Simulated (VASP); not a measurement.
Input of a VASP 6.6.1 run:

The input INCAR:

```
SYSTEM = ScS
PREC     = Accurate       ! precision mode
ENCUT    = 520            ! plane-wave cutoff, eV
EDIFF    = 1E-6           ! SCF threshold, eV
ISMEAR   = 0              ! smearing method
SIGMA    = 0.1            ! smearing width, eV
LREAL    = .False.        ! projectors in reciprocal space
LASPH    = .True.         ! aspherical terms in the spheres
NELM     = 150            ! most SCF steps
ALGO     = Fast           ! electronic algorithm
ISIF     = 2              ! what is computed and relaxed
LWAVE    = .False.        ! write WAVECAR
LCHARG   = .True.         ! write CHGCAR
LMAXMIX  = 4              ! l up to which the mixer works
LDAU     = .True.         ! DFT+U
LDAUTYPE = 2            
LDAUL    = 2 -1           ! shell
LDAUU    = 5.4 0          ! U, eV
LDAUJ    = 0 0          
LDAUPRINT= 1            
GGA      = PE             ! functional
LELF     = .True.         ! ELF
LVHAR    = .True.       
NBANDS   = 16             ! bands
```

The input KPOINTS:

```
regular mesh
0
Gamma
  6 6 6
  0 0 0
```

The input POSCAR:

```
ScS
1.0
    0.0000000000      2.5830000000      2.5830000000
    2.5830000000      0.0000000000      2.5830000000
    2.5830000000      2.5830000000      0.0000000000
Sc S
1 1
Direct
    0.5000000000      0.5000000000      0.5000000000
    0.0000000000      0.0000000000      0.0000000000
```

Potentials or basis: VASP PAW PBE potentials, release 64 (Sc_sv, S).

The run is started by

```sh
$ cat potpaw_PBE.64/Sc_sv/POTCAR potpaw_PBE.64/S/POTCAR > POTCAR
$ mpirun -np 1 vasp_std > vasp.out
```

(1) What does it give for the band gap on the k mesh?

(2) Estimate the pressure.

## Answers

(1) none (metal or under the smearing width).

(2) 12.5 GPa.

Caveat: U without spin polarisation on a metal has little footing.

Timing: the PBE+U single point behind this (2 atoms in its input) took 7.9 s (wall time) on one MPI rank of Intel Xeon 6975P-C (Granite Rapids). The host was shared with other jobs, which can slow a run.
